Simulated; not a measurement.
Crystal: CsH.

```
CELL_PARAMETERS angstrom
3.81841 0.00000 0.00000
0.00000 3.81841 0.00000
0.00000 0.00000 3.81841
ATOMIC_POSITIONS crystal
Cs 0.00000 0.00000 0.00000
H 0.50000 0.50000 0.50000
```

The cell comes from a database or a generator and needn't be the stable form of this composition.

Base run:

```yaml
Program: an electronic-structure code
Functional: HSE06
Potentials_or_basis: built-in PAW
Cutoff: "420 eV (not typed: the program's choice for these potentials)"
k_mesh: 4 × 4 × 4
Occupations: fermi-dirac, width 0.05 eV
Spin: no spin polarisation
```

Its results: band gap on the k mesh 3.61 eV, indirect (least direct gap 3.66 eV); pressure 0.2 GPa.

**Question.** After a change of settings the same cell gave: band gap on the k mesh 4.62 eV, direct; pressure -0.2 GPa. Which change was it?
A. functional from HSE06 to PBE0
B. functional from HSE06 to r2SCAN; cutoff from 420 eV (not typed: the program's choice for these potentials) to 500 eV (not typed: the program's choice for these potentials)
C. functional from HSE06 to PBEsol
D. functional from HSE06 to r2SCAN0; cutoff from 420 eV (not typed: the program's choice for these potentials) to 500 eV (not typed: the program's choice for these potentials)

**Answer.** D.

Caveats: spin-orbit coupling is left out, which moves the levels of the heavy elements; the PAW data sets come from PBE, with cores solved anew for the run's functional, which leaves a small shift of forces and pressure; the thresholds are loose for stress.

Timing: 6 timed runs behind this (inputs of 2 atoms) took 1.2 to 78 s of wall time each (median 32 s), on 2 threads of Intel Xeon Platinum 8259CL (Skylake/Cascade Lake). For example: PBEsol band structure, 1.2 s; r2SCAN band structure, 2.4 s; HSE06 band structure, 62 s; PBE0 band structure, 65 s; r2SCAN0 band structure, 78 s. Each time covers all that its run computed. The hosts were shared with other jobs. The program was a development build.
